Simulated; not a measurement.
ScRu:

```xyz
2
Lattice="3.2030 0.0000 0.0000 0.0000 3.2030 0.0000 0.0000 0.0000 3.2030" Properties=species:S:1:pos:R:3 pbc="T T T"
Ru    0.0000    0.0000    0.0000
Sc    1.6015    1.6015    1.6015
```

```yaml
Program: an electronic-structure code
Task: single point
Functional: PBE
Potentials_or_basis: all-electron LAPW, scalar-relativistic
Cutoff: 244 eV (chosen from the basis error)
Basis_error_allowed: 0.001 eV/atom
k_mesh: 8 × 8 × 8
Occupations: fermi-dirac, width 0.05 eV
Spin: no spin polarisation
```

On this cell: pressure 0.9 GPa; largest force zero by symmetry; band gap on the k mesh none (metal or under the smearing width).

The same run follows on a disturbed copy (atoms moved at random, drawn with an rms of 0.05 Å):

```
Ru Sc
1.0
     3.20300    0.00000    0.00000
     0.00000    3.20300    0.00000
     0.00000    0.00000    3.20300
Ru Sc
1 1
Cartesian
  -0.0070 0.0246 -0.0235
  1.6231 1.5919 1.6115
```

**Question.** What changes?

**Answer.** The energy (extrapolated to zero smearing) moves by +4.1 meV/atom; pressure 1.0 GPa; largest force 0.295 eV/Å; band gap on the k mesh none (metal or under the smearing width).

Forces in eV/Å, atoms in the order of the input:
```
Ru   0.152 -0.181  0.177
Sc  -0.152  0.181 -0.177
```

Of two timed runs behind this (PBE single point; inputs of 2 atoms), the shorter took 12 s of wall time and the longer 2 min, on one thread of Intel Xeon Platinum 8259CL (Skylake/Cascade Lake). Launch command: `dft run input.yaml --threads 1 --pin off --max-ram 2560MiB --backend cpu --events-out ev --progress --plain --runs-dir out`. The hosts were shared, and the program was a development build.
